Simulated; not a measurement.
**ScCuO2: reading a single point**

```
Cu Sc O
1.0
     3.20393    0.00000    0.00000
    -1.60197    2.77469    0.00000
     0.00000    0.00000   11.36513
Cu Sc O
2 2 4
Direct
  0.33330 0.66670 0.25000
  0.66660 0.33330 0.75000
  0.00000 0.00000 0.00000
  0.00000 0.00000 0.50000
  0.33330 0.66670 0.08941
  0.66660 0.33330 0.58941
  0.33330 0.66670 0.41059
  0.66670 0.33340 0.91059
```

Single point with r2SCAN, with U_eff = 6.72 eV on Cu d (all-electron-ortho-atomic projectors), no spin polarisation. Cutoff 500 eV, PAW datasets, 9×9×3 Γ-centred k mesh, fermi-dirac filling (width 0.1 eV).

Question: Metal or insulator? Give the gap.

Answer: The gap is 3.75 eV, indirect (the least direct gap found is 3.80 eV). A semilocal functional usually gives too small a gap.

Question: What do density and ELF say about some of the short contacts?

Answer: Cu–O at 1.83 Å: least valence density 0.86 e/Å³ and ELF 0.21 there. Sc–O at 2.11 Å: least valence density 0.49 e/Å³ and ELF 0.15 there. Both are smooth PAW fields, read partly inside the augmentation spheres.

Question: What is the character of the valence top and the conduction bottom?

Answer: Within 0.7 eV of the edges, the states project mainly on Cu d (49 %), O p (34 %) and Cu s (13 %) below the gap and on Sc d (47 %) and Cu s (19 %) above it.

Question: Which atom feels the largest force, and which way?

Answer: The largest is on O6 (and as large on other atoms): 0.43 eV/Å, components (0.00, 0.00, -0.43). It makes 180° with the line to a nearest neighbour, Cu2 at 1.83 Å, pointing away from it.

Question: How is the charge shared?

Answer: Bader charges in e: Sc +2.10, Cu +0.56, O -1.33. In the mean Sc gives up most and O takes most.

Origin: a database entry at a rescaled volume.

Run time, from a saved density: 87 s on 1 thread of Arm Neoverse V2, with other jobs on the host, peak memory 0.88 GiB. The time holds forces, stress, Bader, DOS, bands, ELF.
